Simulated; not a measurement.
# LaMg (Pm-3m): equation of state

Aim: energy against volume of LaMg in PBE, for its equilibrium volume and stiffness.

All numbers are computed with an electronic-structure code; they aren't measurements. Logs are shortened: lines on timing, memory, paths and dates and some standing lists are left out, and cuts for length are marked.

**1. The structure**

Symmetry: Pm-3m, No. 221, cubic system. Conventional cell: a = 3.965 Å, b = 3.965 Å, c = 3.965 Å, α = 90.00°, β = 90.00°, γ = 90.00°. La (site symmetry m-3m) has 8 Mg at 3.43 Å as nearest neighbours. Mg (site symmetry m-3m) is surrounded by 8 La at 3.43 Å.

**2. Single point, PBE, 29.30 Å³/atom (volume scaled by 0.94)**

File input.yaml:

```yaml
crystal:
  lattice:
    - [3.8840589211, 0.0, 0.0]
    - [0.0, 3.8840589211, 0.0]
    - [0.0, 0.0, 3.8840589211]
  atoms:
    - { symbol: La, position: [0.5, 0.5, 0.5] }
    - { symbol: Mg, position: [0.0, 0.0, 0.0] }
hamiltonian:
  xc: pbe
  pseudopotentials: { kind: paw }
kpoints:
  mp_grid: { grid: [7, 7, 7] }
scf:
  occupations: { method: fermi_dirac, width: 0.05 }
output:
  forces: true
  stress: true
  eigenvalues: true
```

Potentials or basis: built-in PAW.

Launch:

```bash
dft run input.yaml --threads 2 --pin off --max-ram 5120MiB --backend cpu --events-out ev --progress --plain --runs-dir out
```

Output:

```text
Warning: RAYON_NUM_THREADS=2 ignored (pool sized by the plan → 2); use --threads N
Engine: dft, aarch64-unknown-linux-gnu
Pseudopotentials: kind: paw
Pseudopotential: La, paw, valence charge 11, recommended cutoff 420 eV (normal), La.paw
Pseudopotential: Mg, paw, valence charge 10, recommended cutoff 420 eV (normal), Mg.paw
Functional definition: PBE
  parameter kappa = 0.804
  parameter beta = 0.06672455060314922
  exchange = pbe_x(kappa = kappa, mu = beta*pi^2/3)
  correlation = pbe_c(beta = beta)
Crystal: 2 atoms, lattice volume = 58.595 Å³
Basis set: ecut = 420 eV, 1189 PW (Γ), exchange–correlation on 54×54×54 points (8 copies of the dense FFT grid, shifted against one another)
Bands: 15, of which v1, the nominal top of the filled ones, is band 11 counted from 1 (10 counted from 0)
Symmetry: 48 space group operations
Space group: Pm-3m (ITA 221), of the structure as read, at distance tolerance 3.9e-5 Å
k-points: 20 of 343
Non-local potential: La, projectors of the file, l = 0: 3, l = 1: 2, l = 2: 2, l = 3: 3
Non-local potential: Mg, projectors of the file, l = 0: 3, l = 1: 2, l = 2: 1
PAW form: soft (Blöchl's): semilocal exchange-correlation on the pseudo side does not see the compensation charge
PAW one-centre angular grid: La, 590 points (default); XC on 64 Gauss nodes
PAW one-centre angular grid: Mg, 110 points (default); XC on 64 Gauss nodes
Initial density: superposition of atomic densities (neutral atoms: chi_scale 0, normalization atom), corrected by the library's trained network
Initial wavefunctions: pseudopotential atomic-orbital guess
Functional: x = pbe(κ = 0.804, μ = 0.2195149727645171), c = pbe(β = 0.06672455060314922)
SCF iter   1: F=—  HF=-8174.094412 eV  |F-HF|=—  |Δ(HF+E_count)|=         —  Δρ=1.77e-3  dr2=1.96e-3  ethr=1.77e-3  ⟨swp⟩=4.0  Hψ=1317  notcnv=0
preconditioner: auto → Kerker (q_TF=auto, 2.299 Å⁻¹)  [metal: Δε(μ)=0.049 eV  Ē_g=2.929 eV  σ=0.050 eV  W_gap=0.24  n_scr=18 (ndim 8)  ℏωp=10.8 eV  f_vac=0.000  D(μ)=3.23/eV (n_scr^D=26)]
SCF iter   2: F=—  HF=-8174.094436 eV  |F-HF|=—  |Δ(HF+E_count)|=   2.37e-5  Δρ=1.12e-3  dr2=9.52e-4  ethr=9.32e-6  ⟨swp⟩=2.0  Hψ=598  notcnv=0
SCF iter   3: F=—  HF=-8174.094489 eV  |F-HF|=—  |Δ(HF+E_count)|=   5.36e-5  Δρ=1.80e-4  dr2=2.33e-5  ethr=4.53e-6  ⟨swp⟩=2.0  Hψ=437  notcnv=0
SCF iter   4: F=—  HF=-8174.094473 eV  |F-HF|=—  |Δ(HF+E_count)|=   1.60e-5  Δρ=5.35e-5  dr2=2.20e-6  ethr=1.11e-7  ⟨swp⟩=2.2  Hψ=447  notcnv=0
SCF iter   5: F=—  HF=-8174.094473 eV  |F-HF|=—  |Δ(HF+E_count)|=   1.11e-7  Δρ=1.29e-5  dr2=1.16e-7  ethr=1.05e-8  ⟨swp⟩=2.1  Hψ=406  notcnv=0
SCF iter   6: F=-8174.094473 eV  HF=-8174.094473 eV  |F-HF|=2.79e-9  |Δ(HF+E_count)|=   1.62e-8  Δρ=5.02e-6  dr2=1.07e-8  ethr=4.76e-10  ⟨swp⟩=6.2  Hψ=1393  notcnv=0
SCF 1 converged in 6 iterations: F = -8174.094473 eV  dr2 = 1.07e-8
SCF converged after 6 iterations
Free energy (F): -8174.094473 eV
Harris-Foulkes:  -8174.094473 eV  (|F-HF|=2.79e-9)
Internal energy: -8174.069509 eV  (E = F + TS)
E sigma→0 (E₀):  -8174.081991 eV
Entropy (-TS):   -0.024964 eV (-12.482 meV/atom)
Fermi energy:    9.071825 eV
--- Per-component energies (eV) ---
  E_band       = -384.370671
  E_kinetic    = 267.939792
  E_local      = -1966.463315  (includes V_loc(G=0)·N_el)
  E_nonlocal   = 190.581610
  E_hartree    = 699.357521
  E_xc         = -167.976213
  E_vxc        = -184.510646  (∫ρ·V_xc dr)
  E_paw        = -5708.130904  (= ΣΔE_a)
  E_vpaw       = -90.631351  (= ΣTr[D̂ρ^β])
  E_aug_tail   = -0.000002  (compensation charges beyond the density's cutoff)
  E_ewald      = -1489.377999
  E_smearing   = -0.024964  (= −TS)
  E_closure    = -0.000000  (closes the sum)
  Σ components = -8174.094473   (vs F -8174.094473, Δ=0.00e0)
--- Forces (eV/Å), atoms counted from 1 ---
  atom   1  La     0.00000000    -0.00000000     0.00000000
  atom   2  Mg     0.00000000     0.00000000     0.00000000
  max |Σ_I F_I| component: 9.47e-30 eV/Å
--- Stress (GPa, compression-positive) ---
        2.647304       0.000000       0.000000
        0.000000       2.647304       0.000000
        0.000000       0.000000       2.647304
  P = ⅓ Tr σ = 2.6473 GPa (26.473 kbar)
--- Band table (eV; the first three rows and the last of 20) ---
  k-point 0: bands = ["-66.2861", "-33.0415", "-33.0415", "-33.0415", "-23.6632", "-7.1157", "-7.1157", "-7.1157", "4.2354", "8.4701", "8.4701", "10.8446", "10.8446", "10.8446", "10.9176"]
  k-point 1: bands = ["-66.2861", "-33.0419", "-33.0415", "-33.0415", "-23.6547", "-7.2372", "-7.1050", "-7.1050", "4.5306", "8.5876", "8.6269", "10.7291", "10.8257", "10.8257", "10.8755"]
  k-point 2: bands = ["-66.2860", "-33.0426", "-33.0415", "-33.0415", "-23.6355", "-7.4966", "-7.0808", "-7.0808", "5.3072", "8.5394", "8.9000", "10.6340", "10.7137", "10.7137", "10.7421"]
  k-point 19: bands = ["-66.2859", "-33.0428", "-33.0428", "-33.0428", "-23.5390", "-7.5223", "-7.5176", "-7.5176", "7.2469", "7.6174", "7.6174", "9.8526", "10.9126", "10.9135", "10.9135"]
```

It took 0.78 s on 2 threads of Arm Neoverse V1, shared host; peak memory 0.31 GiB.

What came out:

| Property | Result |
| --- | --- |
| Free energy | -8174.0945 eV |
| Pressure | 2.6 GPa |
| Band gap on the k mesh | none (metal or under the smearing width) |

**3. Single point, PBE, 29.92 Å³/atom (volume scaled by 0.96)**

Changes to input.yaml since step 2:

```diff
@@ -2,5 +2,5 @@
   lattice:
-    - [3.8840589211, 0.0, 0.0]
-    - [0.0, 3.8840589211, 0.0]
-    - [0.0, 0.0, 3.8840589211]
+    - [3.9114123499, 0.0, 0.0]
+    - [0.0, 3.9114123499, 0.0]
+    - [0.0, 0.0, 3.9114123499]
   atoms:
```

Potentials or basis: built-in PAW.

Launch:

```bash
dft run input.yaml --threads 2 --pin off --max-ram 5120MiB --backend cpu --events-out ev --progress --plain --runs-dir out
```

Wall time 0.77 s (2 threads of Arm Neoverse V1, shared host); peak memory 0.31 GiB.

It converged, with:

```
Free energy            : -8174.1116 eV
Pressure               : 1.8 GPa
Band gap on the k mesh : none (metal or under the smearing width)
```

**4. Single point, PBE, 30.54 Å³/atom (volume scaled by 0.98)**

Changes to input.yaml since step 3:

```diff
@@ -2,5 +2,5 @@
   lattice:
-    - [3.9114123499, 0.0, 0.0]
-    - [0.0, 3.9114123499, 0.0]
-    - [0.0, 0.0, 3.9114123499]
+    - [3.9383884599, 0.0, 0.0]
+    - [0.0, 3.9383884599, 0.0]
+    - [0.0, 0.0, 3.9383884599]
   atoms:
```

Launch:

```bash
dft run input.yaml --threads 2 --pin off --max-ram 5120MiB --backend cpu --events-out ev --progress --plain --runs-dir out
```

Wall time 0.78 s (2 threads of Arm Neoverse V1, shared host); peak memory 0.31 GiB.

The run converged. Its results:

| Property | Result |
| --- | --- |
| Free energy | -8174.1223 eV |
| Pressure | 1.0 GPa |
| Band gap on the k mesh | none (metal or under the smearing width) |

**5. Single point, PBE, 31.17 Å³/atom**

Changes to input.yaml since step 4:

```diff
@@ -2,5 +2,5 @@
   lattice:
-    - [3.9383884599, 0.0, 0.0]
-    - [0.0, 3.9383884599, 0.0]
-    - [0.0, 0.0, 3.9383884599]
+    - [3.965, 0.0, 0.0]
+    - [0.0, 3.965, 0.0]
+    - [0.0, 0.0, 3.965]
   atoms:
```

Launch:

```bash
dft run input.yaml --threads 2 --pin off --max-ram 5120MiB --backend cpu --events-out ev --progress --plain --runs-dir out
```

Wall time 0.82 s (2 threads of Arm Neoverse V1, shared host); peak memory 0.31 GiB.

It converged, with:

```
Free energy            : -8174.1270 eV
Pressure               : 0.2 GPa
Band gap on the k mesh : none (metal or under the smearing width)
```

**6. Single point, PBE, 31.79 Å³/atom (volume scaled by 1.02)**

Changes to input.yaml since step 5:

```diff
@@ -2,5 +2,5 @@
   lattice:
-    - [3.965, 0.0, 0.0]
-    - [0.0, 3.965, 0.0]
-    - [0.0, 0.0, 3.965]
+    - [3.9912590434, 0.0, 0.0]
+    - [0.0, 3.9912590434, 0.0]
+    - [0.0, 0.0, 3.9912590434]
   atoms:
@@ -19 +19,5 @@
   eigenvalues: true
+  write_density: true
+  write_potential: true
+  elf: true
+  volumetric_format: npy
```

Potentials or basis: built-in PAW.

Launch:

```bash
dft run input.yaml --threads 2 --pin off --max-ram 5120MiB --backend cpu --events-out ev --progress --plain --runs-dir out
```

Output:

```text
Warning: RAYON_NUM_THREADS=2 ignored (pool sized by the plan → 2); use --threads N
[... 9 set-up lines as earlier in the session ...]
Crystal: 2 atoms, lattice volume = 63.581 Å³
Basis set: ecut = 420 eV, 1237 PW (Γ), exchange–correlation on 54×54×54 points (8 copies of the dense FFT grid, shifted against one another)
Bands: 15, of which v1, the nominal top of the filled ones, is band 11 counted from 1 (10 counted from 0)
[... 1 set-up line as earlier in the session ...]
Space group: Pm-3m (ITA 221), of the structure as read, at distance tolerance 4.0e-5 Å
k-points: 20 of 343
[... 28 lines left out ...]
  E_nonlocal   = 190.566374
  E_hartree    = 719.005191
  E_xc         = -166.899018
  E_vxc        = -183.054648  (∫ρ·V_xc dr)
  E_paw        = -5708.351742  (= ΣΔE_a)
  E_vpaw       = -91.143858  (= ΣTr[D̂ρ^β])
  E_aug_tail   = -0.000002  (compensation charges beyond the density's cutoff)
  E_ewald      = -1449.375207
  E_smearing   = -0.025603  (= −TS)
  E_closure    = 0.000000  (closes the sum)
  Σ components = -8174.126269   (vs F -8174.126269, Δ=0.00e0)
--- Forces (eV/Å), atoms counted from 1 ---
  atom   1  La     0.00000000     0.00000000     0.00000000
  atom   2  Mg    -0.00000000     0.00000000     0.00000000
  max |Σ_I F_I| component: 2.04e-30 eV/Å
--- Stress (GPa, compression-positive) ---
       -0.421097       0.000000       0.000000
        0.000000      -0.421097       0.000000
        0.000000       0.000000      -0.421097
  P = ⅓ Tr σ = -0.4211 GPa (-4.211 kbar)
--- Band table (eV; the first three rows and the last of 20) ---
  k-point 0: bands = ["-67.2667", "-34.0219", "-34.0219", "-34.0219", "-24.7187", "-8.1972", "-8.1972", "-8.1972", "3.4981", "7.7240", "7.7240", "9.7784", "9.7784", "9.7784", "9.8467"]
  k-point 1: bands = ["-67.2667", "-34.0221", "-34.0219", "-34.0219", "-24.7127", "-8.2889", "-8.1891", "-8.1891", "3.7665", "7.8315", "7.8349", "9.6802", "9.7677", "9.7677", "9.8137"]
  k-point 2: bands = ["-67.2667", "-34.0226", "-34.0218", "-34.0218", "-24.6993", "-8.4866", "-8.1709", "-8.1709", "4.4887", "7.6400", "8.1153", "9.6093", "9.7021", "9.7021", "9.7089"]
  k-point 19: bands = ["-67.2667", "-34.0227", "-34.0227", "-34.0227", "-24.6313", "-8.5128", "-8.5094", "-8.5094", "6.5140", "6.9022", "6.9022", "8.8810", "9.8306", "9.8346", "9.8346"]
```

v_z.tsv:

```text
# z_ang	v_es[eV]	v_tot[eV]
# format = dft-planar-average/11
# xc	pbe
# density_cutoff_ev	1680
# datasets	La=:simpson_from_first_knot:soft	Mg=:simpson_from_first_knot:soft
# lattice	3.991259043	0.000000000	0.000000000
# lattice	0.000000000	3.991259043	0.000000000
# lattice	0.000000000	0.000000000	3.991259043
# sites	2
# site	57	1.995629522	1.995629522	1.995629522
# site	12	0.000000000	0.000000000	0.000000000
0.000000	3.006541e0	-5.436756e0
0.147824	3.378932e0	-5.019645e0
0.295649	4.352342e0	-3.912373e0
0.443473	5.541145e0	-2.513274e0
0.591298	6.471520e0	-1.390362e0
0.739122	6.832195e0	-9.934270e-1
[... 19 lines left out ...]
3.695610	4.352342e0	-3.912373e0
3.843435	3.378932e0	-5.019645e0
```

Wall time 1.1 s (2 threads of Arm Neoverse V1, shared host); peak memory 0.32 GiB.

What came out:

- Free energy: -8174.1263 eV
- Pressure: -0.4 GPa
- Band gap on the k mesh: none (metal or under the smearing width)

**7. Single point, PBE, 32.41 Å³/atom (volume scaled by 1.04)**

Changes to input.yaml since step 6:

```diff
@@ -2,5 +2,5 @@
   lattice:
-    - [3.9912590434, 0.0, 0.0]
-    - [0.0, 3.9912590434, 0.0]
-    - [0.0, 0.0, 3.9912590434]
+    - [4.0171770361, 0.0, 0.0]
+    - [0.0, 4.0171770361, 0.0]
+    - [0.0, 0.0, 4.0171770361]
   atoms:
```

Launch:

```bash
dft run input.yaml --threads 2 --pin off --max-ram 5120MiB --backend cpu --events-out ev --progress --plain --runs-dir out
```

Run time: 1.1 s. Hardware: 2 threads of Arm Neoverse V1, shared host; peak memory 0.32 GiB.

The run converged. Its results:

```
Free energy            : -8174.1206 eV
Pressure               : -1.0 GPa
Band gap on the k mesh : none (metal or under the smearing width)
```

**8. Single point, PBE, 33.04 Å³/atom (volume scaled by 1.06)**

File input.yaml:

```yaml
crystal:
  lattice:
    - [4.0427648409, 0.0, 0.0]
    - [0.0, 4.0427648409, 0.0]
    - [0.0, 0.0, 4.0427648409]
  atoms:
    - { symbol: La, position: [0.5, 0.5, 0.5] }
    - { symbol: Mg, position: [0.0, 0.0, 0.0] }
hamiltonian:
  xc: pbe
  pseudopotentials: { kind: paw }
kpoints:
  mp_grid: { grid: [7, 7, 7] }
scf:
  occupations: { method: fermi_dirac, width: 0.05 }
output:
  forces: true
  stress: true
  eigenvalues: true
```

Launch:

```bash
dft run input.yaml --threads 2 --pin off --max-ram 5120MiB --backend cpu --events-out ev --progress --plain --runs-dir out
```

It took 0.83 s on 2 threads of Arm Neoverse V1, shared host; peak memory 0.32 GiB.

The run converged. Its results:

* Free energy: -8174.1103 eV
* Pressure: -1.6 GPa
* Band gap on the k mesh: none (metal or under the smearing width)

**9. Equation of state, PBE**

Potentials or basis: built-in PAW.

This step only gathers the single runs of the series.

Results:

```
Equilibrium volume                      : 31.39 Å³/atom
Bulk modulus                            : 34 GPa
Pressure derivative of the bulk modulus : 3.5
```

Energy against volume, from the lowest point:
| volume (Å³/atom) | energy (meV/atom) |
| --- | --- |
| 29.297 | 16.26 |
| 29.921 | 7.68 |
| 30.544 | 2.36 |
| 31.167 | 0.00 |
| 31.791 | 0.36 |
| 32.414 | 3.21 |
| 33.037 | 8.32 |

Spin-orbit coupling is left out, which matters for the levels of La. PBE usually gives volumes a little too large and moduli too small.
